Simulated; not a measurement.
Starting structure of a cell relaxation (symmetry kept):

```cif
data_structure
_symmetry_space_group_name_H-M 'P 1'
_symmetry_Int_Tables_number 1
_cell_length_a 3.7022
_cell_length_b 3.7022
_cell_length_c 8.2137
_cell_angle_alpha 90.000
_cell_angle_beta 90.000
_cell_angle_gamma 90.000
_cell_volume 112.58
loop_
_atom_site_label
_atom_site_type_symbol
_atom_site_fract_x
_atom_site_fract_y
_atom_site_fract_z
_atom_site_occupancy
Ti1 Ti 0.50000 0.00000 0.24875 1
Ti2 Ti 0.00000 0.50000 0.75125 1
Ge1 Ge 0.00000 0.00000 0.00000 1
Ge2 Ge 0.50000 0.50000 0.00000 1
Sb1 Sb 0.50000 0.00000 0.61556 1
Sb2 Sb 0.00000 0.50000 0.38444 1
```

Method: DFT PBE, scalar-relativistic, plane waves, PAW.

Plane waves to 420 eV, a k mesh through Γ of 10×10×6 on the computed 6-atom cell and Gaussian smearing (0.10 eV); no spin polarisation.

What does it relax to?

The volume goes up by 0.36 Å³/atom to 19.12 Å³/atom, and the energy falls by 2.4 meV/atom. Final structure:
```
Ti Ge Sb
1.0
     3.72730    0.00000    0.00000
     0.00000    3.72730    0.00000
     0.00000    0.00000    8.25805
Ti Ge Sb
2 2 2
Direct
  0.50000 0.00000 0.24751
  0.00000 0.50000 0.75249
  0.00000 0.00000 0.00000
  0.50000 0.50000 0.00000
  0.50000 0.00000 0.61652
  0.00000 0.50000 0.38348
```

Cost: 1 run of about 1.6 core-minutes, on AMD EPYC 9R14 (Zen 4) (shared hosts).